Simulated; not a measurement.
# ZnIn2S4: gradients and densities at the nuclei, part 2 of 2

Aim: the electric field gradients, contact densities and, where there is spin, contact fields at the nuclei of ZnIn2S4, and how far they depend on positions and on the level of theory. The cell is a computed entry of the Materials Project. Planned: a single point, then r2SCAN.

DFT, PBE, plane-wave PAW, default files, scalar-relativistic, as far as a step names no other. The steps go on from the part before.

### 3 Functional r2SCAN

Input file input.yaml:

```yaml
crystal:
  lattice:
    - [3.9290925599, 0.0, 0.0]
    - [-1.96454628, 3.4026939707, 0.0]
    - [0.0, 0.0, 28.20688711]
  atoms:
    - { symbol: Zn, position: [0.3333333333, 0.6666666667, 0.53639817] }
    - { symbol: Zn, position: [0.6666666667, 0.3333333333, 0.46360183] }
    - { symbol: In, position: [0.3333333333, 0.6666666667, 0.12451999] }
    - { symbol: In, position: [0.6666666667, 0.3333333333, 0.87548001] }
    - { symbol: In, position: [0.0, 0.0, 0.73228767] }
    - { symbol: In, position: [0.0, 0.0, 0.26771233] }
    - { symbol: S, position: [0.6666666667, 0.3333333333, 0.5553652] }
    - { symbol: S, position: [0.3333333333, 0.6666666667, 0.20997857] }
    - { symbol: S, position: [0.6666666667, 0.3333333333, 0.08389551] }
    - { symbol: S, position: [0.3333333333, 0.6666666667, 0.91610449] }
    - { symbol: S, position: [0.6666666667, 0.3333333333, 0.79002143] }
    - { symbol: S, position: [0.6666666667, 0.3333333333, 0.31037466] }
    - { symbol: S, position: [0.3333333333, 0.6666666667, 0.4446348] }
    - { symbol: S, position: [0.3333333333, 0.6666666667, 0.68962534] }
kpoints:
  mp_grid: { grid: [8, 8, 1] }
scf:
  occupations: { method: fermi_dirac, width: 0.02 }
hamiltonian:
  xc: r2scan
  pseudopotentials: { kind: paw }
output:
  forces: true
  stress: true
  populations: true
  efg:
    quadrupole_moments_barn: { Zn: 0.122, In: 0.772, S: -0.0694 }
    contact_densities: true
  write_density: true
  write_potential: true
  elf: true
  volumetric_format: npy
```

On the command line:

```
$ dft run input.yaml --threads 1 --pin off --max-ram 2560MiB --backend cpu --events-out ev --progress --plain --runs-dir out
```

The log of the run:

```text
Warning: RAYON_NUM_THREADS=1 ignored (pool sized by the plan → 1); use --threads N
In: output.efg is read without spin–orbit coupling, which moves field gradients at and beside such atoms by some per cent and up to a factor of two; PAW files take it under magnetization.noncollinear and magnetization.spin_orbit
Engine: dft, x86_64-unknown-linux-gnu
Pseudopotentials: kind: paw
Pseudopotential: Zn, paw, valence charge 12, recommended cutoff 500 eV (meta_gga), Zn.paw
Pseudopotential: In, paw, valence charge 13, recommended cutoff 500 eV (meta_gga), In.paw
Pseudopotential: S, paw, valence charge 6, recommended cutoff 500 eV (meta_gga), S.paw
Functional definition: r2SCAN
  parameter k0 = 0.174
  parameter k1 = 0.065
  parameter a1 = 4.9479
  exchange = r2scan_x(k0 = k0, k1 = k1, a1 = a1)
  correlation = r2scan_c
Crystal: 14 atoms, lattice volume = 377.112 Å³
Basis set: ecut = 500 eV, 9529 PW (Γ), exchange–correlation on 120×120×864 points (64 copies of the dense FFT grid, shifted against one another)
Bands: 76, of which v1, the nominal top of the filled ones, is band 62 counted from 1 (61 counted from 0)
Symmetry: 12 space group operations
Space group: P-3m1 (ITA 164), of the structure as read, at distance tolerance 7.2e-5 Å
k-points: 10 of 64
Non-local potential: Zn, projectors of the file, l = 0: 2, l = 1: 2, l = 2: 3, l = 3: 1
Non-local potential: In, projectors of the file, l = 0: 2, l = 1: 2, l = 2: 2, l = 3: 2
Non-local potential: S, projectors of the file, l = 0: 2, l = 1: 2, l = 2: 2
PAW form: soft (Blöchl's): semilocal exchange-correlation on the pseudo side does not see the compensation charge
PAW frozen core: Zn, regenerated for the run's functional (the file was generated under x = pbe(κ = 0.804, μ = 0.2195149727645171), c = pbe(β = 0.06672455060314922))
PAW frozen core: In, regenerated for the run's functional (the file was generated under x = pbe(κ = 0.804, μ = 0.2195149727645171), c = pbe(β = 0.06672455060314922))
PAW frozen core: S, regenerated for the run's functional (the file was generated under x = pbe(κ = 0.804, μ = 0.2195149727645171), c = pbe(β = 0.06672455060314922))
PAW one-centre angular grid: Zn, 590 points (default); XC on 261 of its mesh's 2673 points in the sphere
PAW one-centre angular grid: In, 590 points (default); XC on 289 of its mesh's 2783 points in the sphere
PAW one-centre angular grid: S, 302 points (default); XC on 160 Gauss nodes
Initial density: superposition of atomic densities (neutral atoms: chi_scale 0, normalization atom), corrected by the library's trained network
Initial wavefunctions: pseudopotential atomic-orbital guess
Functional: x = r2scan, c = r2scan; τ floored in thin density (d = 2e-4 eV/Å³)
SCF iter   1: F=—  HF=-36355.671618 eV  |F-HF|=—  |Δ(HF+E_count)|=         —  Δρ=9.17e-3  dr2=5.14e-1  dr2_τ=6.38e-2  ethr=1.77e-3  ⟨swp⟩=7.3  Hψ=3166  notcnv=0  defer=11
preconditioner: auto → Resta (q_TF=auto, 2.267 Å⁻¹)  ε∞=3.7  [insulator: Δε(μ)=1.628 eV  Ē_g=13.028 eV  σ=0.020 eV  W_gap=1.00  n_scr=86 (ndim 8)  ℏωp=21.3 eV  f_vac=0.152  D(μ)=0.00/eV (n_scr^D=0)  ε∞_Penn≈3.7]
SCF iter   2: F=—  HF=-36355.664159 eV  |F-HF|=—  |Δ(HF+E_count)|=   7.46e-3  Δρ=3.33e-3  dr2=8.12e-2  dr2_τ=1.65e-3  ethr=4.15e-4  ⟨swp⟩=2.4  Hψ=1272  notcnv=0  defer=89
SCF iter   3: F=—  HF=-36355.647835 eV  |F-HF|=—  |Δ(HF+E_count)|=   1.63e-2  Δρ=2.33e-3  dr2=3.65e-2  dr2_τ=2.78e-4  ethr=6.55e-5  ⟨swp⟩=2.1  Hψ=1269  notcnv=0  defer=91
SCF iter   4: F=—  HF=-36355.637477 eV  |F-HF|=—  |Δ(HF+E_count)|=   1.04e-2  Δρ=7.89e-4  dr2=5.38e-3  dr2_τ=7.49e-5  ethr=2.95e-5  ⟨swp⟩=2.1  Hψ=1049  notcnv=0  defer=91
SCF iter   5: F=—  HF=-36355.636044 eV  |F-HF|=—  |Δ(HF+E_count)|=   1.43e-3  Δρ=3.30e-4  dr2=1.99e-3  dr2_τ=1.90e-5  ethr=4.34e-6  ⟨swp⟩=2.4  Hψ=1240  notcnv=0  defer=88
SCF iter   6: F=—  HF=-36355.635679 eV  |F-HF|=—  |Δ(HF+E_count)|=   3.65e-4  Δρ=1.90e-4  dr2=3.21e-4  dr2_τ=7.06e-6  ethr=1.61e-6  ⟨swp⟩=2.0  Hψ=1002  notcnv=0  defer=88
SCF iter   7: F=—  HF=-36355.635690 eV  |F-HF|=—  |Δ(HF+E_count)|=   1.11e-5  Δρ=5.62e-5  dr2=1.45e-5  dr2_τ=7.12e-7  ethr=2.59e-7  ⟨swp⟩=2.0  Hψ=1008  notcnv=0  defer=88
SCF iter   8: F=—  HF=-36355.635499 eV  |F-HF|=—  |Δ(HF+E_count)|=   1.91e-4  Δρ=2.00e-5  dr2=3.28e-6  dr2_τ=1.71e-7  ethr=1.17e-8  ⟨swp⟩=2.0  Hψ=1064  notcnv=0  defer=88
SCF iter   9: F=—  HF=-36355.635500 eV  |F-HF|=—  |Δ(HF+E_count)|=   1.01e-6  Δρ=6.21e-6  dr2=3.70e-7  dr2_τ=1.93e-8  ethr=2.65e-9  ⟨swp⟩=2.0  Hψ=1148  notcnv=0  defer=88
SCF iter  10: F=-36355.635500 eV  HF=-36355.635500 eV  |F-HF|=2.60e-8  |Δ(HF+E_count)|=   4.85e-8  Δρ=2.23e-6  dr2=2.47e-8  dr2_τ=4.48e-10  ethr=8.06e-11  ⟨swp⟩=17.5  Hψ=6423  notcnv=0
SCF 1 converged in 10 iterations: F = -36355.635500 eV  dr2 = 2.47e-8
SCF converged after 10 iterations
Free energy (F): -36355.635500 eV
Harris-Foulkes:  -36355.635500 eV  (|F-HF|=2.60e-8)
Internal energy: -36355.635500 eV  (E = F + TS)
E sigma→0 (E₀):  -36355.635500 eV
Fermi energy:    4.754438 eV
--- Per-component energies (eV) ---
  E_band       = -523.116757
  E_kinetic    = 2077.799416
  E_local      = -15430.060449  (includes V_loc(G=0)·N_el)
  E_nonlocal   = 2943.048552
  E_hartree    = 6613.168867
  E_xc         = -1775.787674
  E_vxc        = -1276.500303  (∫ρ·V_xc dr)
  E_paw        = -25327.833876  (= ΣΔE_a)
  E_vpaw       = -2134.101292  (= ΣTr[D̂ρ^β])
  E_aug_tail   = -0.000077  (compensation charges beyond the density's cutoff)
  E_vtau       = 70.349755  (kinetic-family band-sum trace: ∫τ·v_τ [+ j·A + Jᵃ·Aᵃ] dr)
  E_ewald      = -5458.589070
  E_core_change = 2.618812  (= ΣΔE_core)
  E_smearing   = -0.000000  (= −TS)
  E_closure    = 0.000000  (closes the sum)
  Σ components = -36355.635500   (vs F -36355.635500, Δ=0.00e0)
--- Forces (eV/Å), atoms counted from 1 ---
  atom   1  Zn     0.00000000     0.00000000     0.04306549
  atom   2  Zn     0.00000000    -0.00000000    -0.04306549
  atom   3  In    -0.00000000     0.00000000    -0.00891082
  atom   4  In    -0.00000000    -0.00000000     0.00891082
  atom   5  In    -0.00000000     0.00000000    -0.11330413
  atom   6  In     0.00000000    -0.00000000     0.11330413
  atom   7  S      0.00000000    -0.00000000    -0.23292785
  atom   8  S      0.00000000     0.00000000    -0.12404174
  atom   9  S      0.00000000    -0.00000000     0.24065582
  atom  10  S     -0.00000000     0.00000000    -0.24065582
  atom  11  S     -0.00000000    -0.00000000     0.12404174
  atom  12  S     -0.00000000     0.00000000    -0.19079160
  atom  13  S     -0.00000000    -0.00000000     0.23292785
  atom  14  S     -0.00000000    -0.00000000     0.19079160
  max |Σ_I F_I| component: 1.11e-16 eV/Å
--- Stress (GPa, compression-positive) ---
       -1.837062      -0.000000       0.000000
        0.000000      -1.837062      -0.000000
        0.000000      -0.000000      -1.693973
  P = ⅓ Tr σ = -1.7894 GPa (-17.894 kbar)
--- PAW observables at the nuclei: V_zz in 10²¹ V/m², potentials from the cell's mean, atoms counted from 1 ---
  atom   1  Zn V_zz =    +4.609387   η = 0.0000   by run symmetry: allowed   C_q = +13.5974 MHz
            electrostatic potential = -3941.335049 V   contact ρ = 166446.767119 e/Å³
  atom   2  Zn V_zz =    +4.609387   η = 0.0000   by run symmetry: allowed   C_q = +13.5974 MHz
            electrostatic potential = -3941.335049 V   contact ρ = 166446.767119 e/Å³
  atom   3  In V_zz =   -10.116619   η = 0.0000   by run symmetry: allowed   C_q = -188.8457 MHz
            electrostatic potential = -7932.935121 V   contact ρ = 1132250.892555 e/Å³
  atom   4  In V_zz =   -10.116619   η = 0.0000   by run symmetry: allowed   C_q = -188.8457 MHz
            electrostatic potential = -7932.935121 V   contact ρ = 1132250.892555 e/Å³
  atom   5  In V_zz =    +8.190345   η = 0.0000   by run symmetry: allowed   C_q = +152.8882 MHz
            electrostatic potential = -7933.962799 V   contact ρ = 1132233.131318 e/Å³
  atom   6  In V_zz =    +8.190345   η = 0.0000   by run symmetry: allowed   C_q = +152.8882 MHz
            electrostatic potential = -7933.962799 V   contact ρ = 1132233.131318 e/Å³
  atom   7  S  V_zz =    -4.117130   η = 0.0000   by run symmetry: allowed   C_q = +6.9089 MHz
            electrostatic potential = -1631.775352 V   contact ρ = 19736.725289 e/Å³
  atom   8  S  V_zz =   +11.986387   η = 0.0000   by run symmetry: allowed   C_q = -20.1142 MHz
            electrostatic potential = -1630.967698 V   contact ρ = 19739.211009 e/Å³
  atom   9  S  V_zz =    -5.630478   η = 0.0000   by run symmetry: allowed   C_q = +9.4484 MHz
            electrostatic potential = -1629.864866 V   contact ρ = 19739.711309 e/Å³
  atom  10  S  V_zz =    -5.630478   η = 0.0000   by run symmetry: allowed   C_q = +9.4484 MHz
            electrostatic potential = -1629.864866 V   contact ρ = 19739.711309 e/Å³
  atom  11  S  V_zz =   +11.986387   η = 0.0000   by run symmetry: allowed   C_q = -20.1142 MHz
            electrostatic potential = -1630.967698 V   contact ρ = 19739.211009 e/Å³
  atom  12  S  V_zz =    -5.913385   η = 0.0000   by run symmetry: allowed   C_q = +9.9232 MHz
            electrostatic potential = -1631.443779 V   contact ρ = 19740.160265 e/Å³
  atom  13  S  V_zz =    -4.117130   η = 0.0000   by run symmetry: allowed   C_q = +6.9089 MHz
            electrostatic potential = -1631.775352 V   contact ρ = 19736.725289 e/Å³
  atom  14  S  V_zz =    -5.913385   η = 0.0000   by run symmetry: allowed   C_q = +9.9232 MHz
            electrostatic potential = -1631.443779 V   contact ρ = 19740.160265 e/Å³
--- Band table (eV; the first three rows and the last of 10) ---
  k-point 0: bands = ["-11.5458", "-11.5458", "-11.3543", "-11.3543", "-11.3543", "-11.3543", "-11.1902", "-11.1902", "-11.1902", "-11.1902", "-10.2578", "-10.2578", "-10.2578", "-10.2578", "-10.2575", "-10.2575", "-10.1219", "-10.1219", "-10.1219", "-10.1219", "-10.0899", "-10.0828", "-8.9963", "-8.9948", "-8.6646", "-8.0035", "-7.9675", "-7.9466", "-1.9697", "-1.9697", "-1.8727", "-1.8727", "-1.7054", "-1.6822", "-1.4871", "-1.4871", "-1.4836", "-1.3387", "-1.2326", "-1.2326", "0.5864", "0.7841", "0.8056", "1.9450", "1.9450", "1.9491", "1.9491", "2.8013", "2.8191", "3.1881", "3.1881", "3.1882", "3.1882", "3.5542", "3.5542", "3.5547", "3.5547", "3.8297", "3.8297", "4.1221", "4.4393", "4.4393", "5.0557", "5.2353", "6.7048", "6.7674", "7.5328", "7.8218", "8.3655", "8.3797", "9.4143", "9.4143", "9.4255", "9.4255", "9.4642", "9.5771"]
  k-point 1: bands = ["-11.5578", "-11.5577", "-11.3952", "-11.3951", "-11.3415", "-11.3415", "-11.2036", "-11.2036", "-11.1900", "-11.1900", "-10.3411", "-10.3411", "-10.2482", "-10.2482", "-10.2165", "-10.2164", "-10.1305", "-10.1305", "-10.1188", "-10.1188", "-9.9033", "-9.8966", "-8.8956", "-8.8942", "-8.5676", "-7.9277", "-7.8317", "-7.8248", "-1.9758", "-1.9332", "-1.8612", "-1.8348", "-1.6467", "-1.6306", "-1.5763", "-1.4966", "-1.3747", "-1.3570", "-1.2628", "-1.2318", "0.5503", "0.6162", "0.8645", "1.2772", "1.3228", "1.7787", "1.7839", "2.3341", "2.3794", "2.8105", "2.8808", "2.9109", "2.9110", "2.9690", "3.2138", "3.2242", "3.5702", "3.6077", "3.6154", "3.7485", "4.2672", "4.2693", "5.6406", "5.7708", "7.2048", "7.2327", "8.2490", "8.4617", "8.5316", "8.6051", "9.0543", "9.0669", "9.6199", "9.6595", "9.6680", "9.6729"]
  k-point 2: bands = ["-11.6229", "-11.6227", "-11.4331", "-11.4330", "-11.3129", "-11.3129", "-11.2220", "-11.2220", "-11.1867", "-11.1867", "-10.4772", "-10.4772", "-10.2304", "-10.2304", "-10.1798", "-10.1798", "-10.1361", "-10.1361", "-10.1051", "-10.1051", "-9.4579", "-9.4522", "-8.6187", "-8.6174", "-8.3107", "-7.7739", "-7.5199", "-7.5182", "-1.9590", "-1.8390", "-1.8106", "-1.7379", "-1.6539", "-1.6515", "-1.6388", "-1.5184", "-1.4437", "-1.2928", "-1.2468", "-1.2315", "-0.1887", "-0.1843", "0.5446", "0.6042", "1.0777", "1.3761", "1.4070", "1.4166", "1.4232", "1.5140", "2.2627", "2.3090", "2.4385", "2.4390", "2.5822", "3.0390", "3.1239", "3.2275", "3.5794", "3.5816", "3.8808", "4.2340", "6.2530", "6.2979", "7.1312", "7.1649", "7.9202", "7.9730", "8.7503", "9.1976", "9.4544", "9.5252", "10.0600", "10.0633", "10.0712", "10.2971"]
  k-point 9: bands = ["-11.7372", "-11.7372", "-11.4277", "-11.4277", "-11.2962", "-11.2962", "-11.2192", "-11.2192", "-11.1936", "-11.1936", "-10.5646", "-10.5646", "-10.3512", "-10.3512", "-10.1400", "-10.1400", "-10.1134", "-10.1134", "-10.1024", "-10.1024", "-8.5452", "-8.5438", "-7.9279", "-7.9279", "-7.7094", "-7.6071", "-7.0923", "-7.0922", "-2.2669", "-2.2641", "-1.6806", "-1.6652", "-1.6266", "-1.6153", "-1.5865", "-1.5606", "-1.5238", "-1.3093", "-1.2640", "-1.2634", "-1.1427", "-1.1239", "-0.2193", "-0.2076", "0.1286", "0.2320", "0.2366", "0.4087", "0.8249", "0.8310", "1.0710", "1.4913", "1.5048", "1.6744", "1.6816", "2.3329", "2.3737", "2.3954", "3.1521", "3.4493", "3.4998", "3.6513", "6.8509", "6.8733", "6.9568", "6.9895", "8.3532", "8.3986", "9.3229", "9.4068", "10.1334", "10.2065", "10.3429", "10.4614", "10.4959", "11.3485"]
--- Löwdin populations: 14 sites ---
  site symbol       q [e]
     0     Zn     10.7121
     1     Zn     10.7121
     2     In     12.4083
     3     In     12.4083
     4     In     12.4112
     5     In     12.4112
     6      S      7.0764
     7      S      6.3784
     8      S      6.3172
     9      S      6.3172
    10      S      6.3784
    11      S      6.3210
    12      S      7.0764
    13      S      6.3210
  spilling = 0.006054 (of n_electrons = 124.000000)
```

It took 38 s on 1 thread of Intel Xeon 6975P-C (Granite Rapids), shared host; peak memory 1.6 GiB.

At the end: gap on the mesh 0.62 eV, largest force 0.241 eV/Å, pressure -1.8 GPa.

Against step 2 (V_zz in 10²¹ V/m²):

```tsv
site	atoms	V_zz, PBE	V_zz, r2SCAN	η, PBE	η, r2SCAN
Zn	1, 2	4.36	4.61	0.00	0.00
In3	3, 4	-9.82	-10.12	0.00	0.00
In5	5, 6	7.92	8.19	0.00	0.00
S7	7, 13	-4.47	-4.12	0.00	0.00
S8	8, 11	12.36	11.99	0.00	0.00
S9	9, 10	-5.97	-5.63	0.00	0.00
S12	12, 14	-5.96	-5.91	0.00	0.00
```

The sizes of the gradients above 0.15 moved by 3 % in the median, 8 % at the site that moves most (small gradients counted from 0.15; S7, -4.47 to -4.12). The cutoff follows the datasets, from 420 to 500 eV.

Density in a lattice plane of the grid's cell (edges 3.93 and 28.21 Å, at 0.333 of the third edge), which holds Zn and In and S.

Values in e/Å³, 12 rows by 6 columns:
```
0.22 0.31 0.22 0.16 0.22 0.16
0.07 0.02 0.07 0.30 0.55 0.30
0.15 0.18 0.15 0.21 0.31 0.22
0.10 0.18 0.10 0.03 0.01 0.03
0.09 0.04 0.10 0.45 0.85 0.45
0.08 0.07 0.08 0.18 0.32 0.18
0.09 0.13 0.09 0.07 0.09 0.06
0.10 0.03 0.10 0.61 1.10 0.61
0.15 0.25 0.15 0.08 0.07 0.08
0.07 0.11 0.07 0.03 0.02 0.03
0.22 0.08 0.23 1.05 0.16 1.01
0.00 0.00 0.00 0.00 0.00 0.00
```
Columns run along the first of these edges and rows up along the second, over one cell in 6 and 12 even steps from the bottom left corner. Atoms in the plane (fractional): Zn at (0.67, 0.46), In at (0.67, 0.88), S at (0.67, 0.56), S at (0.67, 0.08), S at (0.67, 0.79), S at (0.67, 0.31).

ELF in the same plane.

Values, 12 rows by 6 columns:
```
0.60 0.71 0.59 0.17 0.17 0.17
0.20 0.02 0.20 0.45 0.46 0.44
0.14 0.14 0.14 0.47 0.61 0.46
0.53 0.71 0.51 0.07 0.01 0.06
0.45 0.05 0.45 0.87 0.90 0.86
0.10 0.10 0.10 0.15 0.14 0.15
0.45 0.63 0.45 0.12 0.12 0.12
0.53 0.03 0.52 0.89 0.90 0.89
0.14 0.17 0.14 0.10 0.16 0.11
0.20 0.32 0.20 0.03 0.01 0.03
0.60 0.10 0.59 0.80 0.02 0.78
0.00 0.00 0.00 0.00 0.01 0.00
```
Columns run along the first of these edges and rows up along the second, over one cell in 6 and 12 even steps from the bottom left corner. Atoms in the plane (fractional): Zn at (0.67, 0.46), In at (0.67, 0.88), S at (0.67, 0.56), S at (0.67, 0.08), S at (0.67, 0.79), S at (0.67, 0.31).

Both are smooth fields of the valence electrons: close to the nuclei they are not physical.

Maxima of ELF outside the ion cores: 0.93 beside S, off the lines to its neighbours, 1.0 Å from S; 0.91 in the shell around S, 0.8 Å from S; 0.91 on the S–In line, 0.9 Å from S.

### 4 Spectra that follow from step 2

³³S (I = 3/2, Q = -69.40 mb) at 35.2 T, Larmor frequency 115.2 MHz. Second-order quadrupolar shifts of the central transition; chemical shifts are not computed, so all sites share one zero.

```tsv
site	count	C_Q (MHz)	η	ν_Q (MHz)	δ_QIS (ppm)
S7	2	7.50	0.00	3.75	-105.9
S8	2	-20.7	0.00	10.4	-811.0
S9	2	10.0	0.00	5.01	-189.2
S12	2	10.0	0.00	5.00	-188.5
```

³³S central transition, static powder:

(kHz, intensity): (-334.5, 1), (-303.2, 17), (-271.9, 11), (-240.5, 8), (-209.2, 7), (-177.8, 6), (-146.5, 6), (-115.1, 5), (-83.8, 37), (-52.4, 94), (-21.1, 100), (10.3, 86), (41.6, 52), (73.0, 5), (104.3, 6), (135.7, 7), (167.0, 12), (198.3, 1)

### 5 What came out

This closing draws on all 2 parts.

```
                                 quantity                                                                                                       value
                           state (step 2)                                         gap on the mesh 0.39 eV, largest force 0.040 eV/Å, pressure 0.0 GPa
         V_zz by site, step 2 (10²¹ V/m²)                                       Zn 4.36, In3 -9.82, In5 7.92, S7 -4.47, S8 12.36, S9 -5.97, S12 -5.96
              largest C_Q in size, step 2                                                                                       183 MHz, ¹¹⁵In at In3
step 3 (functional r2SCAN) against step 2  3 % in the median, 8 % at the site that moves most (small gradients counted from 0.15; S7, -4.47 to -4.12)
```

Site S8 (4 In at 2.41–2.79 Å) carries the largest gradient. With so small a gap the gradients can converge slowly in k; no denser mesh was tried here. Going from PBE to r2SCAN moves the gradients by up to 8 %. At 35.2 T the ³³S line of the largest coupling listed spans about 490 kHz, too broad for magic-angle spinning to narrow; it calls for wide-line methods. The program warns that gradients near heavy atoms lack spin–orbit coupling.
